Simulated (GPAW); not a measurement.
Runs of GPAW 26.7.0 on TiSe2. Symmetry: P-3m1, No. 164, trigonal system. The conventional cell has a = 3.536 Å, b = 3.536 Å, c = 6.004 Å, α = 90.00°, β = 90.00°, γ = 120.00°. Around Se (site symmetry 3m) lie 3 Ti at 2.55 Å. Around Ti (site symmetry -3m) lie 6 Se at 2.55 Å. 

| task | level | potentials or basis | spin | U | cell | k mesh | cutoff (eV) | maxiter | optimizer | fmax | max steps | band path | mesh quality | gap on the mesh (eV) | pressure (GPa) | largest force (eV/Å) |
| --- | --- | --- | --- | --- | --- | --- | --- | --- | --- | --- | --- | --- | --- | --- | --- | --- |
| relaxation of cell and atoms | PBE | GPAW PAW data sets (gpaw-data 1.2.1), pw | off | - | relaxed | 6 × 6 × 3 | 600 | 150 | BFGS | 0.02 eV/Å | 40 | - | not flagged | none | 0.1 | 0.01 |
| band structure | PBE | GPAW PAW data sets (gpaw-data 1.2.1), pw | SOC, no magnetisation | - | as given | 6 × 6 × 3 | 600 | 150 | - | - | - | GMKGALHA,LM,KH | not flagged | - | (a) | (c) |
| single point | BHandHLYP | GPAW PAW data sets (gpaw-data 1.2.1), pw | off | - | as given | 3 × 3 × 2 | 450 | 60 | - | - | - | - | coarse | 2.74 | - | - |
| relaxation of cell and atoms | PW91 | PAW data sets generated in the run's folder for this functional, pw | off | - | relaxed to 20 GPa | 6 × 6 × 3 | 600 | 150 | FIRE | 0.02 eV/Å | 60 | - | not flagged | none | 19.8 | 0.02 |
| band structure | WC | PAW data sets generated in the run's folder for this functional, pw | SOC, no magnetisation | - | as given | 6 × 6 × 3 | 600 | 150 | - | - | - | GMKGALHA,LM,KH | not flagged | - | -2.1 | 0.01 |
| band structure | r2SCAN | GPAW PAW data sets (gpaw-data 1.2.1), pw | SOC, no magnetisation | - | as given | 6 × 6 × 3 | 600 | 150 | - | - | - | GMKGALHA,LM,KH | not flagged | - | 0.8 | 0.10 |
| band structure | PBE+U | GPAW PAW data sets (gpaw-data 1.2.1), pw | off | Ti d U = 6.2 eV | as given | 6 × 6 × 3 | 600 | 150 | - | - | - | GMKGALHA,LM,KH | not flagged | (b) | 6.2 | 0.26 |

Alike in all rows: smearing fermi-dirac 0.05 eV.

Estimate the missing entries.

(a) 1.4; (b) 0.29; (c) 0.13.

Caveats: some runs use coarse meshes; this functional lacks dispersion, which binds the layers, so the pressure and a relaxed spacing across them are unreliable (some runs); spin-orbit coupling was added after a scalar SCF, so levels and gaps hold it while energy, forces, pressure and moments don't (some runs); this program's spin-orbit splittings come out too wide for heavy elements (some runs); the real-space grid changes only in steps as the cell moves (some runs); the PAW data sets were made with another functional, which shifts forces and pressure a little (some runs); exact exchange converges slowly with the k mesh, and this mesh is small (some runs); an odd mesh through Γ misses points on the zone boundary, where band edges often lie (some runs).

A k mesh can miss the band edges, and rows without SOC leave out spin-orbit coupling on Se.

A gap of «none» marks a metal or a gap under the smearing width.

Wall times with 3 atoms in the input: PBE band structure, 56 s; PBE+U band structure, 57 s; WC band structure, 68 s; r2SCAN band structure, 2.1 min; PBE cell relaxation, 2.5 min; PW91 cell relaxation, 7 min; BHandHLYP single point, 31 min. They ran on one thread of Arm Neoverse V2 or Intel Xeon Platinum 8488C (Sapphire Rapids). This isn't a like-for-like benchmark. The hosts were shared, so the times are rough.
